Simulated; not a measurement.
## Self-consistent states of K2CuF4 (I4/mmm)

Computed with an electronic-structure code (plane waves, PAW): PBEsol+U, U_eff = 6.0 eV (Dudarev form) on Cu d, fully localised double counting, scalar-relativistic datasets, 420 eV, PAW set soft_2 (made for PBE), 6×6×6 mesh, Gaussian smearing of 0.05 eV.

```yaml
crystal:
  lattice:
    - [-2.07350, 2.07350, 6.36500]
    - [2.07350, -2.07350, 6.36500]
    - [2.07350, 2.07350, -6.36500]
  atoms:
    - { symbol: K, position: [0.35690, 0.35690, 0.00000] }
    - { symbol: K, position: [0.64310, 0.64310, 0.00000] }
    - { symbol: Cu, position: [0.00000, 0.00000, 0.00000] }
    - { symbol: F, position: [0.00000, 0.50000, 0.50000] }
    - { symbol: F, position: [0.50000, 0.00000, 0.50000] }
    - { symbol: F, position: [0.15230, 0.15230, 0.00000] }
    - { symbol: F, position: [0.84770, 0.84770, 0.00000] }
```

The structure is that of a cell as deposited in COD, unrelaxed.

Cell and atoms stay fixed, and the cell was started in 11 ways, without spin–orbit coupling. The starts were built for 9 d electrons on Cu, a formal count that the converged states needn't keep. Starting moments of the plain starts: Cu3 1.00 μB (atoms counted from 1).

Energies count from the lowest free state found; constrained states (a lock kept on the moments, or spin off) can lie above or below free ones. A natural orbital (eigenvector of a shell's occupation matrix) is counted as filled above 0.75 (0.9 in a metal) and as partly filled from 0.35 up to that; ↑ and ↓ are the spin channels.

| state | reached from | ΔE (meV/atom) | gap (eV) | P (GPa) | cell spin moment (μB) | site spin moments (μB) | shell filling | Hubbard energy (eV/cell) | flags |
| --- | --- | --- | --- | --- | --- | --- | --- | --- | --- |
| 1 | ferromagnetic start, free, symmetry kept, no search; ferromagnetic start, free, default search; total moment held at first, then free, 0.50 μB per cell; 1 more | 0.0 | 1.35 | -1.2 | 1.00 | Cu 0.79; F 0.06 | Cu 5↑ 4↓, 9.19 e | 0.62 | – |
| 2 | total moment locked, 1.00 μB per cell (constrained) | 0.0 | 1.35 | -1.2 | 1.00 | Cu 0.79; F 0.06 | Cu 5↑ 4↓, 9.19 e | 0.62 | – |
| 3 | site moments held at Cu3 0.82 μB (constrained) | 0.8 | 1.50 | – | 1.00 | Cu 0.81; F 0.05 | Cu 5↑ 4↓, 9.18 e | 0.59 | – |
| 4 | total moment locked, 0.90 μB per cell (constrained) | 12.9 | metal | -1.2 | 0.90 | Cu 0.72; F 0.06 | Cu 5↑ 4↓, 9.22 e | 0.74 | – |
| 5 | site moments held at Cu3 0.47 μB (constrained) | 42.8 | metal | – | 0.78 | Cu 0.47; F 0.09 | Cu 5↑ 4↓(+1 partly), 9.33 e | 0.99 | lock stalled near its target |
| 6 | total moment locked, 0.25 μB per cell (constrained) | 87.9 | metal | -1.2 | 0.25 | Cu 0.22 | Cu 4↑(+1 partly) 4↓(+1 partly), 9.37 e | 1.29 | – |
| 7 | no spin polarisation | 111.5 | metal | -1.2 | 0.00 | under 0.05 | Cu 4 filled, 1 partly in each spin, 9.43 e | 1.37 | – |
| 8 | total moment locked at zero, no site moments, 0.00 μB per cell (constrained) | 111.5 | metal | -1.2 | 0.00 | under 0.05 | Cu 4↑(+1 partly) 4↓(+1 partly), 9.43 e | 1.37 | – |

The lowest free state (state 1) has a gap of 1.35 eV and a whole-number cell moment of 1 μB, as a collinear insulator must have. Its natural occupations are Cu3 spin up: 0.99 1.00 1.00 1.00 1.00; Cu3 spin down: 0.22 0.99 1.00 1.00 1.00. Since all bands are wholly filled or empty, the fractional occupations (0.22) come from mixing of the shell with the neighbours' orbitals (covalency), not from partly filled bands. The Hubbard potential on a natural orbital is U(½ − λ), so on Cu3 an orbital at λ = 0.99 is pushed 4.6 eV below one at λ = 0.22 of the same spin (U × 0.77). The gap is 1.35 eV; it is smaller, since bands have width and a band edge can belong to other orbitals than these. The crystal field splits d orbitals too, which this count leaves out.

All 4 free starts end within 3 meV/atom of the lowest, so here the result hardly hangs on the start.

With one Cu ion in the cell, Cu moments can't oppose each other.

In the lowest free state the fixed cell carries a pressure of -1.2 GPa (the cell is larger than this level of theory would relax to) and forces up to 0.22 eV/Å; relaxing would change energies and could change the order of close states.

The lowest state found needn't be the ground state of this level of theory. For metallic states the mesh is coarse, so energy differences carry some meV/atom. U is one value of a scan, not fitted to this compound, so the states needn't resemble the real material's. Stress under a held lock on site moments or directions isn't converged. A gap on the mesh alone may shrink between mesh points.

Timing: 11 timed runs behind this (inputs of 7 atoms) took 5.4 to 38 s of wall time each (median 16 s), on 4 threads of Arm Neoverse V1. Launch command: `dft run input.yaml --threads 4 --pin off --max-ram 6144MiB --backend cpu --events-out ev --progress --plain --runs-dir out`. The hosts were shared, and the program was a development build.
